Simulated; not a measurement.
CsH (started from an entry of an open crystallographic database) with hydrogen sites as listed, relaxed with r2SCAN: it is cubic, Fm-3m (No. 225); a = 6.378 Å in the conventional setting, 32.44 Å³ an atom. Around Cs lie 6 H at 3.19 Å; around H lie 6 Cs at 3.19 Å. One-shot G0W0@PBE on a 4×4×4 mesh (contour deformation, no spin-orbit coupling), from a PBE gap of 2.329 eV over the mesh points (the G0W0 gap is direct on the mesh); the number N of bands summed and the screening cutoff rise together. The values are computed, spin-unpolarised, and not measurements.

```csv
N,cutoff (eV),1000/N,G0W0 gap (eV)
152,100,6.579,4.137
360,180,2.778,4.216
```

Question: Lay a straight line in 1000/N through these rows.

Answer: The slope is -0.0208 eV per unit of 1000/N and the intercept 4.274 eV.

Question: Predict the gap at N = 695 (260 eV).

Answer: 4.274 + (-0.0208) × 1.439 = 4.244 eV; the run gives 4.243 eV, -0.001 eV from the line.

Question: With that run's result added, what limit do the last two rows suggest?

Answer: Their slope is (4.243 − 4.216)/(1.439 − 2.778) = -0.0202, which meets 1/N = 0 at 4.27 eV, against 4.274 eV from the first line. The two lines nearly agree; the k mesh isn't extrapolated.

The runs are scalar-relativistic, without spin-orbit coupling.

Run times: 3 timed runs behind this (inputs of 2 atoms) needed 12 to 20 s of wall time each, on one NVIDIA H100 GPU, with 2 threads of AMD EPYC 7R13 (Zen 3). The hosts were shared, and the program was a development build.
